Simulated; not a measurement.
Set up this calculation, as the native input.

```yaml
Task: relaxation of cell and atoms
Functional: r2SCAN
Dispersion: rVV10
Potentials_or_basis: built-in PAW
Cutoff: "500 eV (not typed: the program's choice for these potentials)"
k_mesh: 7 × 7 × 3
Occupations: fermi-dirac, width 0.05 eV
Spin: no spin polarisation
```

Crystal: SrAsPt.

```
Pt Sr As
1.0
     4.25751    0.00000    0.00000
    -2.12876    3.68712    0.00000
     0.00000    0.00000    9.06350
Pt Sr As
2 2 2
Direct
  0.66667 0.33333 0.75000
  0.33333 0.66667 0.25000
  0.00000 0.00000 0.00000
  0.00000 0.00000 0.50000
  0.66667 0.33333 0.25000
  0.33333 0.66667 0.75000
```

The cell is a database's computed one.

One way to write it, as run:

input.yaml

```yaml
crystal:
  lattice:
    - [4.2575144089, 0.0, 0.0]
    - [-2.1287572044, 3.687115635, 0.0]
    - [0.0, 0.0, 9.06349631]
  atoms:
    - { symbol: Pt, position: [0.6666666667, 0.3333333333, 0.75] }
    - { symbol: Pt, position: [0.3333333333, 0.6666666667, 0.25] }
    - { symbol: Sr, position: [0.0, 0.0, 0.0] }
    - { symbol: Sr, position: [0.0, 0.0, 0.5] }
    - { symbol: As, position: [0.6666666667, 0.3333333333, 0.25] }
    - { symbol: As, position: [0.3333333333, 0.6666666667, 0.75] }
hamiltonian:
  xc: r2scan
  pseudopotentials: { kind: paw }
  dispersion: rvv10
kpoints:
  mp_grid: { grid: [7, 7, 3] }
scf:
  occupations: { method: fermi_dirac, width: 0.05 }
output:
  forces: true
  stress: true
  eigenvalues: true
relax:
  f_tol: 0.01
  max_steps: 40
  cell: { stress_tol: 0.05 }
```

Potentials or basis: built-in PAW.

Launch:

```console
$ dft run input.yaml --threads 2 --pin off --max-ram 5632MiB --backend cpu --events-out ev --progress --plain --runs-dir out
```

Results of the run:

```yaml
Relaxed_volume: 23.35 Å³/atom
Relaxed_cell: a = 4.243 Å, b = 4.243 Å, c = 8.983 Å, α = 90.00°, β = 90.00°, γ = 120.00°
Space_group_after_relaxing_to_0.05_Å: P6_3/mmc (No. 194)
Energy_gained_by_relaxing: 1.4 meV/atom
Ionic_steps: 4
Pressure_after_relaxing: 0.0 GPa
Band_gap_on_the_k_mesh: none (metal or under the smearing width)
```

Caveat: the plane-wave basis is chosen anew once the cell has moved, so the energies of steps on either side of that aren't comparable; pairwise dispersion overbinds metals, which lowers pressure and volume; the PAW data sets come from PBE, with cores solved anew for the run's functional, which leaves a small shift of forces and pressure.

Run time: 56 s on 2 threads of Arm Neoverse V1, on a shared host, peak memory 0.94 GiB.
